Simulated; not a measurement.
KCoF3:

```
CELL_PARAMETERS angstrom
4.07100 0.00000 0.00000
0.00000 4.07100 0.00000
0.00000 0.00000 4.07100
ATOMIC_POSITIONS crystal
Co 0.50000 0.50000 0.50000
K 0.00000 0.00000 0.00000
F 0.50000 0.50000 0.00000
F 0.50000 0.00000 0.50000
F 0.00000 0.50000 0.50000
```

Base run:

- Program: an electronic-structure code
- Functional: PBE
- Potentials or basis: built-in PAW
- Cutoff: 420 eV (not typed: the program's choice for these potentials)
- k mesh: 7 × 7 × 7
- Occupations: fermi-dirac, width 0.05 eV
- Spin: no spin polarisation

Its results: band gap on the k mesh none (metal or under the smearing width); pressure -3.4 GPa.

Q: The run is repeated on the same cell with these changes: spin from no spin polarisation to collinear spin, ferromagnetic start. What comes out?

A: Band gap on the k mesh none (metal or under the smearing width); pressure 3.2 GPa; net moment 3.00 μB per cell; site moments Co +2.57; K -0.00; F +0.08 μB.

Caveats: semilocal functionals often make such compounds metallic where correlation or magnetic order opens a gap, which also shifts bond lengths; an odd number of electrons without spin polarisation forces a metal (some runs); a magnetic or distorted state may lie lower (some runs); a cell with one magnetic atom can't hold antiferromagnetic order, which such compounds often take (some runs).

Of two timed runs behind this (PBE single point; inputs of 5 atoms), the shorter took 2.4 s of wall time and the longer 51 s, on 2 threads of Arm Neoverse N1. Launch command: `dft run input.yaml --threads 2 --pin off --max-ram 5632MiB --backend cpu --events-out ev --progress --plain --runs-dir out`. The hosts were shared with other jobs. The program was a development build.
